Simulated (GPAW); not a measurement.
## PbO (Litharge) in GPAW: the effect of target pressure

PbO (Litharge):

```
Pb O
1.0
     3.99000    0.00000    0.00000
     0.00000    3.99000    0.00000
     0.00000    0.00000    5.01000
Pb O
2 2
Direct
  0.50000 0.00000 0.76000
  0.00000 0.50000 0.24000
  0.50000 0.50000 0.00000
  0.00000 0.00000 0.00000
```

Alike in all runs:

* Program: GPAW 26.7.0
* Task: relaxation of cell and atoms
* Functional: LDA
* Potentials or basis: the program's PAW data sets (release 1.2.1) made for this functional
* Cutoff: 800 eV
* Basis: pw
* k mesh: 4 × 4 × 4
* Occupations: fermi-dirac, width 0.05 eV
* Spin: no spin polarisation

Each run relaxes the cell or the atoms first.

```tsv
target pressure	target pressure	relaxed volume (Å³/atom)	gap on the mesh (eV)
0 GPa	-	18.84	1.01
2 GPa	2 GPa	?	?
5 GPa	5 GPa	16.70	0.69
10 GPa	10 GPa	15.61	0.59
20 GPa	20 GPa	14.27	0.47
30 GPa	30 GPa	13.39	0.11
```

Task: What does the run with target pressure 2 GPa give?

Result: Relaxed volume 17.72 Å³/atom; gap on the mesh 0.81 eV.

Worked out: In Murnaghan's law V^(-B') rises as a straight line in P. The other rows fit best with B' = 5.5, V0 = 18.86 Å³/atom and B0 = 30 GPa, which gives 17.81 Å³/atom at 2 GPa, against the run's 17.72. A parabola through the other rows of the gap on the mesh, of slope -0.0318 eV per GPa there, gives 0.87 eV, against the run's 0.81.

Caveats: the real-space grid changes only in steps as the cell moves; spin-orbit coupling is left out, which as a rule narrows the gap of such compounds by several tenths of an eV; the volume moved by over 15 % at a fixed basis, so the end points are rough (some runs).

A k mesh can miss the band edges.

Runs at the PBE level aren't shown here.

Time and hardware: 6 timed runs behind this (LDA cell relaxation; inputs of 4 atoms) needed 7.2 to 8.6 min of wall time each (median 7.6 min), on one thread of Arm Neoverse V2. The hosts were shared, so the times are rough.
